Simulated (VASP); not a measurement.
# ZnCdSe2 (P-4m2) in VASP: a series of runs

Runs on ZnCdSe2. Level: PBE. Tasks: band structure.

All numbers are computed with VASP 6.6.1; they aren't measurements. Logs are shortened: lines on timing, memory, paths and dates and some standing lists are left out, and cuts for length are marked.

**1. Starting point**

The structure is tetragonal, space group P-4m2 (No. 115). The conventional cell has a = 4.150 Å, b = 4.150 Å, c = 5.962 Å, α = 90.00°, β = 90.00°, γ = 90.00°. Cd (site symmetry -4m2) is surrounded by 4 Se at 2.64 Å. Se (site symmetry 2mm) has 2 Zn at 2.47 Å and 2 Cd at 2.64 Å as nearest neighbours. Around Zn (site symmetry -4m2) lie 4 Se at 2.47 Å.

The cell comes from a database or a generator and needn't be the stable form of this composition.

**2. Band structure, PBE**

File POSCAR:

```
ZnCdSe2
1.0
    4.1504522600      0.0000000000      0.0000000000
    0.0000000000      4.1504522600      0.0000000000
    0.0000000000      0.0000000000      5.9619723100
Cd Se Zn
1 2 1
Direct
    0.0000000000      0.0000000000      0.0000000000
    0.5000000000      0.0000000000      0.2739225900
    0.0000000000      0.5000000000      0.7260774100
    0.5000000000      0.5000000000      0.5000000000
```

File INCAR.step1:

```
SYSTEM = ZnCdSe2
PREC = Accurate ; ENCUT = 600
EDIFF = 1E-6 ; ISMEAR = -1
SIGMA = 0.05 ; LREAL = .False.
LASPH = .True. ; NELM = 80
ALGO = Normal ; ISIF = 2
LWAVE = .False. ; LCHARG = .True.
GGA = PE
```

File KPOINTS.step1:

```
Automatic mesh
0
Gamma
  5 5 4
  0 0 0
```

File INCAR.step2:

```
SYSTEM = ZnCdSe2
PREC = Accurate ; ENCUT = 600
EDIFF = 1E-6 ; ISMEAR = 0
SIGMA = 0.05 ; LREAL = .False.
LASPH = .True. ; NELM = 80
ALGO = Normal ; ISIF = 2
LWAVE = .False. ; LCHARG = .False.
GGA = PE ; ICHARG = 11
```

File KPOINTS.step2:

```
path GXMGZRAZ,XR,MA
20
line-mode
reciprocal
 0.0000000000  0.0000000000  0.0000000000  G
 0.0000000000  0.5000000000  0.0000000000  X

 0.0000000000  0.5000000000  0.0000000000  X
 0.5000000000  0.5000000000  0.0000000000  M

 0.5000000000  0.5000000000  0.0000000000  M
 0.0000000000  0.0000000000  0.0000000000  G

 0.0000000000  0.0000000000  0.0000000000  G
 0.0000000000  0.0000000000  0.5000000000  Z

 0.0000000000  0.0000000000  0.5000000000  Z
 0.0000000000  0.5000000000  0.5000000000  R

 0.0000000000  0.5000000000  0.5000000000  R
 0.5000000000  0.5000000000  0.5000000000  A

 0.5000000000  0.5000000000  0.5000000000  A
 0.0000000000  0.0000000000  0.5000000000  Z

 0.0000000000  0.5000000000  0.0000000000  X
 0.0000000000  0.5000000000  0.5000000000  R

 0.5000000000  0.5000000000  0.0000000000  M
 0.5000000000  0.5000000000  0.5000000000  A
```

Potentials or basis: VASP PAW PBE potentials, release 64 (Cd, Se, Zn).

Run with:

```sh
cat potpaw_PBE.64/Cd/POTCAR potpaw_PBE.64/Se/POTCAR potpaw_PBE.64/Zn/POTCAR > POTCAR
cp INCAR.step1 INCAR
cp KPOINTS.step1 KPOINTS
mpirun -np 1 vasp_std > vasp.out
cp INCAR.step2 INCAR
cp KPOINTS.step2 KPOINTS
mpirun -np 1 vasp_std > vasp.out
```

OUTCAR:

```text
SYSTEM = ZnCdSe2
   PREC = Accurate
   ENCUT = 600
   EDIFF = 1E-6
   ISMEAR = 0
   LREAL = .False.
   LASPH = .True.
   NELM = 80
   ISIF = 2
   GGA = PE
   ICHARG = 11

 ion  position               nearest neighbor table
   1  0.000  0.000  0.000-   2 2.64   3 2.64   3 2.64   2 2.64
   2  0.500  0.000  0.274-   4 2.47   4 2.47   1 2.64   1 2.64
   3  0.000  0.500  0.726-   4 2.47   4 2.47   1 2.64   1 2.64
   4  0.500  0.500  0.500-   2 2.47   3 2.47   2 2.47   3 2.47

  LATTYP: Found a simple tetragonal cell.
 ALAT       =     4.1504522600
 C/A-ratio  =     1.4364632904

  Lattice vectors:

 A1 = (   4.1504522600,   0.0000000000,   0.0000000000)
 A2 = (   0.0000000000,   4.1504522600,   0.0000000000)
 A3 = (   0.0000000000,   0.0000000000,   5.9619723100)

Analysis of symmetry for initial positions (statically):
=====================================================================
 Subroutine PRICEL returns:
 Original cell was already a primitive cell.

 Routine SETGRP: Setting up the symmetry group for a
 simple tetragonal supercell.

 Subroutine GETGRP returns: Found  8 space group operations
 (whereof  8 operations were pure point group operations)
 out of a pool of 16 trial point group operations.

The static configuration has the point symmetry D_2d.

Analysis of symmetry for dynamics (positions and initial velocities):
=====================================================================
 Subroutine PRICEL returns:
 Original cell was already a primitive cell.

 Routine SETGRP: Setting up the symmetry group for a
 simple tetragonal supercell.

 Subroutine GETGRP returns: Found  8 space group operations
 (whereof  8 operations were pure point group operations)
 out of a pool of 16 trial point group operations.

The dynamic configuration has the point symmetry D_2d.

 Subroutine INISYM returns: Found  8 space group operations
 (whereof  8 operations are pure point group operations),
 and found     1 'primitive' translations

----------------------------------------------------------------------------------------

                                     Primitive cell

  volume of cell :     102.7024

  direct lattice vectors                    reciprocal lattice vectors
     4.150452260  0.000000000  0.000000000     0.240937598  0.000000000  0.000000000
     0.000000000  4.150452260  0.000000000     0.000000000  0.240937598  0.000000000
     0.000000000  0.000000000  5.961972310     0.000000000  0.000000000  0.167729729

  length of vectors
     4.150452260  4.150452260  5.961972310     0.240937598  0.240937598  0.167729729

  position of ions in fractional coordinates (direct lattice)
     0.000000000  0.000000000  0.000000000
     0.500000000  0.000000000  0.273922590
     0.000000000  0.500000000  0.726077410
     0.500000000  0.500000000  0.500000000

  ion indices of the primitive-cell ions
   primitive index   ion index
                 1           1
                 2           2
                 3           3
                 4           4

----------------------------------------------------------------------------------------

 KPOINTS: path GXMGZRAZ,XR,MA

Interpolating k-points between supplied coordinates.

 Line segments in fractional coordinates (reciprocal lattice):
    0.000000  0.000000  0.000000  ...  0.000000  0.500000  0.000000
    0.000000  0.500000  0.000000  ...  0.500000  0.500000  0.000000
    0.500000  0.500000  0.000000  ...  0.000000  0.000000  0.000000
    0.000000  0.000000  0.000000  ...  0.000000  0.000000  0.500000
    0.000000  0.000000  0.500000  ...  0.000000  0.500000  0.500000
    0.000000  0.500000  0.500000  ...  0.500000  0.500000  0.500000
    0.500000  0.500000  0.500000  ...  0.000000  0.000000  0.500000
    0.000000  0.500000  0.000000  ...  0.000000  0.500000  0.500000
    0.500000  0.500000  0.000000  ...  0.500000  0.500000  0.500000

 Generated    20 points on each line segment, for a total of    180 k-points:

 Following reciprocal coordinates:
            Coordinates               Weight
  0.000000  0.000000  0.000000      0.005556
  0.000000  0.026316  0.000000      0.005556
  0.000000  0.052632  0.000000      0.005556
  0.000000  0.078947  0.000000      0.005556
  0.000000  0.105263  0.000000      0.005556
  0.000000  0.131579  0.000000      0.005556
[... 16 lines left out ...]
  0.052632  0.500000  0.000000      0.005556
  0.078947  0.500000  0.000000      0.005556
 [... further k-points ...]
   k-points           NKPTS =    180   k-points in BZ     NKDIM =    180   number of bands    NBANDS=     22
   number of dos      NEDOS =    301   number of ions     NIONS =      4
   total plane-waves  NPLWV =  62208
   dimension x,y,z NGX =    36 NGY =   36 NGZ =   48
   dimension x,y,z NGXF=    72 NGYF=   72 NGZF=   96
   ions per type =               1   2   1
   NGX,Y,Z   is equivalent  to a cutoff of  14.42, 14.42, 13.38 a.u.
   NGXF,Y,Z  is equivalent  to a cutoff of  28.84, 28.84, 26.77 a.u.
 SYSTEM =  ZnCdSe2
   PREC   = accura    normal or accurate (medium, high low for compatibility)
   ISTART =      0    job   : 0-new  1-cont  2-samecut
   ICHARG =     11    charge: 1-file 2-atom 10-const
   ISPIN  =      1    spin polarized calculation?
   LNONCOLLINEAR =      F non collinear calculations
   LSORBIT =      F    spin-orbit coupling
   LASPH  =      T    aspherical Exc in radial PAW
   ENCUT  =  600.0 eV  44.10 Ry    6.64 a.u.   8.29  8.29 11.91*2*pi/ulx,y,z
   NELM   =     80;   NELMIN=  2; NELMDL=  0     # of ELM steps
   EDIFF  = 0.1E-05   stopping-criterion for ELM
   LREAL  =      F    real-space projection
   EDIFFG = 0.1E-04   stopping-criterion for IOM
   NSW    =      0    number of steps for IOM
   IBRION =     -1    ionic relax: 0-MD 1-quasi-New 2-CG
   NFREE  =      0    steps in history (QN), initial steepest desc. (CG)
   ISIF   =      2    stress and relaxation
   ISYM   =      2    0-nonsym 1-usesym 2-fastsym
   POTIM  = 0.5000    time-step for ionic-motion
   TEBEG  =    0.0;   TEEND  =   0.0 temperature during run
   PSTRESS=    0.0 pullay stress
   NELECT =      36.0000    total number of electrons
   NUPDOWN=      -1.0000    fix difference up-down
   EMIN   =  10.00;   EMAX   =-10.00  energy-range for DOS
   EFERMI =   0.00;   METHOD = LEGACY
   ISMEAR =     0;   SIGMA  =   0.05  broadening in eV -4-tet -1-fermi 0-gaus
   EFERMI_NEDOS =   21; number of points for ismear=-14 and -15
   IALGO  =     38    algorithm
   IMIX   =      4    mixing-type and parameters
     AMIX     =   0.40;   BMIX     =  1.00
     AMIX_MAG =   1.60;   BMIX_MAG =  1.00
  volume/ion in A,a.u.               =      25.68       173.27
  Fermi-wavevector in a.u.,A,eV,Ry     =   1.154291  2.181294 18.128243  1.332388
  Thomas-Fermi vector in A             =   2.290929
   LORBIT       =      0    0 simple, 1 ext, 2 COOP (PROOUT), +10 PAW based schemes
   GGA     = PE    functional components
   LHFCALC =     F    Hartree Fock is set to
   AEXX    =    0.0000 exact exchange contribution
   IVDW    =     0    specifies the selected vdW correction
   LEPSILON=     F    determine dielectric tensor
   LRPA    =     F    only Hartree local field effects (RPA)
 non-spin polarized calculation
 Gauss-broadening in eV      SIGMA  =   0.05
  energy-cutoff  :      600.00
  volume of cell :      102.70
 maximum number of plane-waves:      3464
 NGX is ok and might be reduce to    36

 number of electron      36.0000011 magnetization

 Free energy of the ion-electron system (eV)
  ---------------------------------------------------
  ext. energy  EPLUGINS =         0.00000000
  ---------------------------------------------------
  free energy    TOTEN  =       -11.02604401 eV

  energy without entropy =      -11.02604401  energy(sigma->0) =      -11.02604401

 E-fermi :   1.4826     XC(G=0):  -9.0486

 val. band max:        1.2112317033   @ k =   0.0000   0.0000   0.0000
 cond. band min:       1.9942911520   @ k =   0.0000   0.0000   0.0000
 fundamental gap:      0.7830594487
 Fermi energy:         1.4826333898

 k-point     1 :       0.0000    0.0000    0.0000
  band No.  band energies     occupation
      1     -11.6744      2.00000
      2     -10.9050      2.00000
      3      -6.6432      2.00000
      4      -6.6432      2.00000
      5      -6.5200      2.00000
      6      -6.4949      2.00000
[... 14 lines left out ...]
     21       4.7841      0.00000
     22       7.0879      0.00000

 k-point     2 :       0.0000    0.0263    0.0000
  band No.  band energies     occupation
      1     -11.6720      2.00000
      2     -10.9050      2.00000
      3      -6.6437      2.00000
      4      -6.6431      2.00000
      5      -6.5186      2.00000
      6      -6.4939      2.00000
[... 14 lines left out ...]
     21       4.8011      0.00000
     22       7.0768      0.00000

 k-point     3 :       0.0000    0.0526    0.0000
  band No.  band energies     occupation
      1     -11.6650      2.00000
      2     -10.9052      2.00000
      3      -6.6451      2.00000
      4      -6.6427      2.00000
      5      -6.5146      2.00000
      6      -6.4910      2.00000
[... 14 lines left out ...]
     21       4.8562      0.00000
     22       7.0389      0.00000
[... 476 lines left out ...]
 k-point    23 :       0.0526    0.5000    0.0000
  band No.  band energies     occupation
      1     -11.1442      2.00000
      2     -11.0687      2.00000
      3      -6.6190      2.00000
      4      -6.5967      2.00000
      5      -6.4526      2.00000
      6      -6.4283      2.00000
[... 14 lines left out ...]
     21       6.7069      0.00000
     22       7.0200      0.00000

 k-point    24 :       0.0789    0.5000    0.0000
  band No.  band energies     occupation
      1     -11.1369      2.00000
      2     -11.0637      2.00000
      3      -6.6161      2.00000
      4      -6.5914      2.00000
      5      -6.4593      2.00000
      6      -6.4223      2.00000
[... 14 lines left out ...]
     21       6.5041      0.00000
     22       7.0666      0.00000

 [... further k-points ...]

------------------------ aborting loop because EDIFF is reached ----------------------------------------

  FORCE on cell =-STRESS in cart. coord.  units (eV):
  Direction    XX          YY          ZZ          XY          YZ          ZX
  --------------------------------------------------------------------------------------
  -------------------------------------------------------------------------------------
  Total        2.4424881      2.4424881      0.9125425      0.0000000      0.0000000      0.0000000
  in kB       38.1032686     38.1032686     14.2358332      0.0000000      0.0000000      0.0000000
  external PRESSURE =      30.1474568 kB  Pullay stress =       0.0000000 kB

 VOLUME and BASIS-vectors are now :
 -----------------------------------------------------------------------------
  energy-cutoff  :      600.00
  volume of cell :      102.70
      direct lattice vectors                 reciprocal lattice vectors
     4.150452260  0.000000000  0.000000000     0.240937598  0.000000000  0.000000000
     0.000000000  4.150452260  0.000000000     0.000000000  0.240937598  0.000000000
     0.000000000  0.000000000  5.961972310     0.000000000  0.000000000  0.167729729

 POSITION                                       TOTAL-FORCE (eV/Angst)
 -----------------------------------------------------------------------------------
      0.00000      0.00000      0.00000        -0.000000      0.000000      0.000000
      2.07523      0.00000      1.63312         0.000000      0.000000      0.123524
      0.00000      2.07523      4.32885         0.000000      0.000000     -0.123524
      2.07523      2.07523      2.98099         0.000000     -0.000000      0.000000
 -----------------------------------------------------------------------------------
    total drift:                                0.000000      0.000000      0.000000

  FREE ENERGIE OF THE ION-ELECTRON SYSTEM (eV)
  ---------------------------------------------------
  free  energy   TOTEN  =       -11.0260440077 eV

  energy  without entropy=      -11.0260440077  energy(sigma->0) =      -11.02604401
```

Wall time 4.7 min (1 thread of AMD EPYC 7R13 (Zen 3), shared host); peak memory 0.63 GiB.

What came out:

```yaml
Band_gap_on_the_k_mesh: 0.78 eV, direct
Band_gap_along_the_path: 0.78 eV, direct
```

Levels at the corners of the path, in eV from the valence-band top:
```
point  band 14  band 15  band 16  band 17  band 18  band 19  band 20  band 21  band 22
    Γ    -2.03    -2.03    -0.16     0.00     0.00     0.78     3.17     3.57     5.88
    X    -3.62    -2.50    -2.11    -1.07    -0.62     3.57     4.12     5.71     5.77
    X    -3.62    -2.50    -2.11    -1.07    -0.62     3.57     4.12     5.71     5.77
    M    -4.00    -2.13    -2.00    -2.00    -1.89     3.03     3.03     3.25     3.86
    M    -4.00    -2.13    -2.00    -2.00    -1.89     3.03     3.03     3.25     3.86
    Γ    -2.03    -2.03    -0.16     0.00     0.00     0.78     3.17     3.57     5.88
    Γ    -2.03    -2.03    -0.16     0.00     0.00     0.78     3.17     3.57     5.88
    Z    -2.78    -1.42    -1.42    -0.85    -0.85     3.27     3.66     4.09     4.16
    Z    -2.78    -1.42    -1.42    -0.85    -0.85     3.27     3.66     4.09     4.16
    R    -4.60    -1.06    -0.87    -0.81    -0.57     2.28     2.43     5.95     6.42
    R    -4.60    -1.06    -0.87    -0.81    -0.57     2.28     2.43     5.95     6.41
    A    -3.76    -2.58    -2.39    -2.39    -2.39     4.96     5.28     5.28     5.35
    A    -3.76    -2.58    -2.39    -2.39    -2.39     4.96     5.28     5.28     5.35
    Z    -2.78    -1.42    -1.42    -0.85    -0.85     3.27     3.66     4.09     4.16
    X    -3.62    -2.50    -2.11    -1.07    -0.62     3.57     4.12     5.71     5.77
    R    -4.60    -1.06    -0.87    -0.81    -0.57     2.28     2.43     5.95     6.40
    M    -4.00    -2.13    -2.00    -2.00    -1.89     3.03     3.03     3.25     3.86
    A    -3.76    -2.58    -2.39    -2.39    -2.39     4.96     5.28     5.28     5.35
```

Caveat: the log is that of the step along the path at fixed density, whose energy, stress, charges and moments have no meaning.

(Part 1 of 2 ends here.)
